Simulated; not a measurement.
Calculated 119Sn Mössbauer parameters across compounds

Computed with an electronic-structure code: DFT, r2SCAN, plane waves and PAW, scalar-relativistic, 500 eV cutoff. Shifts against SnO₂ come from the density at the nucleus and a line fitted to measured compounds (rms miss 0.14 mm/s). The PAW files miss all-electron gradients on Sn by over 10 % at some sites. The cells come from the COD and the Materials Project (computed, not necessarily observed phases), with the atoms as given or relaxed (PBE, cell held). Calculated pressures reach 4 GPa in size and forces 0.3 eV/Å in them. Spin–orbit coupling is left out, which moves gradients at and beside heavy atoms (Ba) by some per cent and at some sites by far more. Shifts outside the range of the fitted compounds (-0.5 to 3.2 mm/s for Sn) are extrapolations.

At most two sites a compound are listed. In SnSe, Zn4SnN4, ZnCu2SnS4 small gradients can still move by 0.1 × 10²¹ V/m² or more with the k-mesh.

Question: Rank these sites by isomer shift, lowest first.
A. Ba2SnSe4 (P2_1/c): 4 Se at 2.51–2.55 Å
B. Ca7SnN6 (Ibam): 4 N at 2.10 Å
C. SnSe (Pnma): 3 Se at 2.77–2.82 Å; also 2 Se at 3.35 Å

Answer: B (0.96 mm/s), A (1.52 mm/s), C (3.36 mm/s).

The crystals are a selection from a larger pool of database entries, not a random sample of it.

Timing: 6 timed runs behind this (inputs of 8 to 28 atoms) needed 1.8 to 12 min of wall time each (median 5.9 min), on 1 to 2 threads of Arm Neoverse V1 or Intel Xeon at 2.5 GHz (Skylake/Cascade Lake). Launch command of the longest: `dft run input.yaml --threads 2 --pin off --max-ram 5120MiB --backend cpu --events-out ev --progress --plain --runs-dir out`. The hosts were shared, and the program was a development build.
